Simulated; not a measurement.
SrI₂O₆, one structure, two calculations

Cell: a computed structure from the Materials Project (it need not be an observed phase), atoms as given.

```cif
data_SrI2O6
_symmetry_space_group_name_H-M 'C2/c'
_symmetry_Int_Tables_number 15
_cell_length_a 11.9773
_cell_length_b 7.9646
_cell_length_c 7.9214
_cell_angle_alpha 90.000
_cell_angle_beta 126.917
_cell_angle_gamma 90.000
loop_
_atom_site_label
_atom_site_type_symbol
_atom_site_symmetry_multiplicity
_atom_site_Wyckoff_symbol
_atom_site_fract_x
_atom_site_fract_y
_atom_site_fract_z
Sr Sr 4 e 0.5000 0.8532 0.2500
I I 8 f 0.8163 0.0302 0.7937
O7 O 8 f 0.5866 0.3387 0.5778
O8 O 8 f 0.8182 0.8909 0.5118
O9 O 8 f 0.3607 0.0491 0.3560
```

One atom of each set is listed; the run and its k-mesh use a cell of 18 atoms with edges of 7.19, 7.19, 7.92 Å.

First run. Method: Kohn–Sham DFT, PBE, plane waves and PAW, scalar-relativistic, 420 eV cutoff, Γ-centred 4×4×4 k-points, Fermi–Dirac smearing 0.02 eV.

```json
{"site": "Sr", "V_zz (10²¹ V/m²)": "-4.62", "η": "0.13"}
{"site": "I", "V_zz (10²¹ V/m²)": "-53.8", "η": "0.16"}
{"site": "O7", "V_zz (10²¹ V/m²)": "14.13", "η": "0.23"}
{"site": "O8", "V_zz (10²¹ V/m²)": "12.82", "η": "0.06"}
{"site": "O9", "V_zz (10²¹ V/m²)": "13.75", "η": "0.06"}
```

Second run. The same atoms and settings, except that the functional is r2SCAN and the cutoff is 500 eV.

(1) Given the first result, estimate the second.

Results:

(1) 

| site | V_zz | η | change of V_zz |
| --- | --- | --- | --- |
| Sr | -4.84 | 0.07 | -0.22 |
| I | -56.4 | 0.17 | -2.58 |
| O7 | 14.92 | 0.21 | +0.79 |
| O8 | 13.44 | 0.04 | +0.62 |
| O9 | 14.45 | 0.05 | +0.70 |

The largest change of V_zz is on I, from -53.8 to -56.4. In per cent, |V_zz| changes by +5 on Sr, +5 on I, +5 to +6 on O (all sites that start above 0.5).

Without spin–orbit coupling the gradients at and beside I can be off by some per cent, at some sites by more.
For the first run: At this cell the principal stresses reach 5 GPa in size with PBE, which can matter for small gradients. The largest force is 1.0 eV/Å, so the atoms aren't at the calculated equilibrium and relaxing them would move these values.
For the second run: With these PAW files V_zz is typically within 2 to 3 % of all-electron values, but misses above 10 % occur on I.

Timing: of two timed runs behind this (inputs of 18 atoms), the shorter needed 83 s of wall time and the longer 2.8 min, on one thread of Arm Neoverse V1. Launch command: `dft run input.yaml --threads 1 --pin off --max-ram 2560MiB --backend cpu --events-out ev --progress --plain --runs-dir out`. The hosts were shared, so the times are rough. The program was a development build.
